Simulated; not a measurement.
# Gd2CCl2: frozen-core PAW against all-electron methods

```
Gd C Cl
1.0
     3.76330    0.00000    0.00000
    -1.88165    3.25911    0.00000
     0.00000    0.00000    9.45930
Gd C Cl
2 1 2
Direct
  0.33333 0.66667 0.35475
  0.66667 0.33333 0.64525
  0.00000 0.00000 0.50000
  0.33333 0.66667 0.83430
  0.66667 0.33333 0.16570
```

Atom numbers follow the list: Gd1, Gd2, C3, Cl4, Cl5.

The cell is COD entry 8103850, as deposited and not checked against the literature; nothing was relaxed.

Where the f shell is localised, expect the real compound to differ from this run without U.

The magnetic state is the one reached from the start moments; no search over orders was made, so it needn't be the ground state.

No spin–orbit coupling, which matters for the heavy atoms here.

Methods: DFT, PBE, PAW with the program's default frozen-core files, scalar-relativistic; DFT, PBE, all-electron PAW with datasets made for the crystal, scalar-relativistic; DFT, PBE, all-electron LAPW, scalar-relativistic.

For PAW: a Γ-centred 11×11×4 k mesh, Fermi–Dirac smearing of 0.05 eV, cutoff 420 eV, spin-polarised from start moments Gd1 7, Gd2 7 μB. The crystal-made all-electron datasets (AE datasets) take a cutoff of 260 eV at this cell. LAPW targets a basis error of 1 meV/atom. The runs share mesh, smearing and spin set-up. Plane-wave (PAW) pressures include the program's estimate of the Pulay term.

Stress and pressure are positive in compression.

Levels count from the top of the valence band.

```tsv
quantity	PAW	AE datasets	LAPW
pressure (GPa)	-0.04	-0.03	-0.03
stress xx (GPa)	0.14	0.15	0.15
stress zz (GPa)	-0.40	-0.39	-0.39
force on Gd1, z (eV/Å)	-0.156	-0.157	-0.158
force on Cl4, z (eV/Å)	-0.242	-0.241	-0.242
band gap (eV)	0.495	0.496	0.495
moment of the cell (μB)	14.000	14.000	14.000
highest filled spin-up level at L (eV)	-0.009	-0.009	-0.009
lowest empty spin-up level at L (eV)	0.584	0.584	0.584
highest filled spin-up level at A (eV)	-0.020	-0.020	-0.020
lowest empty spin-up level at A (eV)	2.586	2.587	2.587
```

Timing: 3 timed runs behind this (inputs of 5 atoms) needed 66 s to 2.4 min of wall time each, on 2 threads (processor not recorded). The program was a development build.
